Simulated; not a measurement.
Density of states of PdBr2 (C2/c, a = 12.693 Å, b = 3.944 Å, c = 6.570 Å, α = 90.00°, β = 101.47°, γ = 90.00°), in states per eV and primitive cell, averaged over bins of 0.3 eV. Level of theory: DFT PBE+D3(BJ), scalar-relativistic, plane waves, PAW.

Cutoff 420 eV; k points 10×10×6 on the computed 6-atom cell (Γ-centred); Gaussian smearing, width 0.02 eV; no spin polarisation.

The cell is relaxed at this level. The states (both spins) are summed by tetrahedra on a 15×15×9 mesh at the self-consistent density. Energies are bin centres; the table starts no lower than −8 eV and ends at 6 eV, or lower where the solved bands end.

The gap is 0.52 eV at this level, with the zero inside it.

| E − E_F (eV) | total | Br 4p | Pd 4d | Br 4s | Pd 4s |
| --- | --- | --- | --- | --- | --- |
| -5.90 | 0.62 | 0.44 | 0.16 | 0.01 | 0.00 |
| -5.60 | 2.84 | 1.99 | 0.73 | 0.05 | 0.02 |
| -5.30 | 6.19 | 4.28 | 1.67 | 0.09 | 0.03 |
| -5.00 | 9.03 | 5.55 | 3.20 | 0.13 | 0.02 |
| -4.70 | 8.22 | 4.36 | 3.54 | 0.22 | 0.01 |
| -4.40 | 4.21 | 2.89 | 1.21 | 0.05 | 0.00 |
| -4.10 | 6.34 | 4.63 | 1.56 | 0.06 | 0.00 |
| -3.80 | 6.35 | 4.64 | 1.58 | 0.05 | 0.00 |
| -3.50 | 6.69 | 4.98 | 1.59 | 0.04 | 0.00 |
| -3.20 | 7.51 | 4.85 | 2.54 | 0.04 | 0.00 |
| -2.90 | 6.32 | 4.23 | 2.00 | 0.03 | 0.00 |
| -2.60 | 5.45 | 3.31 | 2.05 | 0.02 | 0.00 |
| -2.30 | 5.38 | 3.28 | 2.03 | 0.02 | 0.00 |
| -2.00 | 9.36 | 4.48 | 4.76 | 0.02 | 0.00 |
| -1.70 | 11.62 | 3.49 | 7.96 | 0.03 | 0.00 |
| -1.40 | 8.82 | 2.39 | 6.30 | 0.02 | 0.00 |
| -1.10 | 8.00 | 2.81 | 5.05 | 0.03 | 0.00 |
| -0.80 | 13.51 | 5.37 | 7.90 | 0.03 | 0.00 |
| -0.50 | 6.78 | 2.76 | 3.89 | 0.01 | 0.00 |
| -0.20 | 0.11 | 0.06 | 0.05 | 0.00 | 0.00 |
| 0.10 | 0.00 | 0.00 | 0.00 | 0.00 | 0.00 |
| 0.40 | 1.00 | 0.51 | 0.43 | 0.04 | 0.00 |
| 0.70 | 5.14 | 2.91 | 2.05 | 0.09 | 0.00 |
| 1.00 | 3.84 | 2.19 | 1.50 | 0.09 | 0.00 |
| 1.30 | 3.34 | 1.83 | 1.32 | 0.13 | 0.00 |
| 1.60 | 0.02 | 0.01 | 0.01 | 0.00 | 0.00 |
| 1.90 | 0.00 | 0.00 | 0.00 | 0.00 | 0.00 |
| 2.20 | 0.00 | 0.00 | 0.00 | 0.00 | 0.00 |
| 2.50 | 0.00 | 0.00 | 0.00 | 0.00 | 0.00 |
| 2.80 | 0.00 | 0.00 | 0.00 | 0.00 | 0.00 |
| 3.10 | 0.00 | 0.00 | 0.00 | 0.00 | 0.00 |
| 3.40 | 0.00 | 0.00 | 0.00 | 0.00 | 0.00 |
| 3.70 | 0.02 | 0.00 | 0.00 | 0.00 | 0.00 |
| 4.00 | 0.13 | 0.01 | 0.00 | 0.00 | 0.00 |
| 4.30 | 0.26 | 0.01 | 0.01 | 0.00 | 0.00 |
| 4.60 | 2.30 | 0.06 | 0.02 | 0.00 | 0.00 |
| 4.90 | 3.45 | 0.11 | 0.03 | 0.00 | 0.00 |
| 5.20 | 4.62 | 0.15 | 0.04 | 0.00 | 0.00 |
| 5.50 | 4.08 | 0.13 | 0.02 | 0.00 | 0.00 |
| 5.80 | 2.90 | 0.07 | 0.01 | 0.00 | 0.00 |

The columns after the total are the Löwdin projections on the occupied valence shells of the potentials. The rest of the total lies in shells that are empty in the free atom, which aren't projected, and between the atoms.

Cost: 1 run of about 5.3 core-minutes, on Arm Neoverse V1 (shared hosts).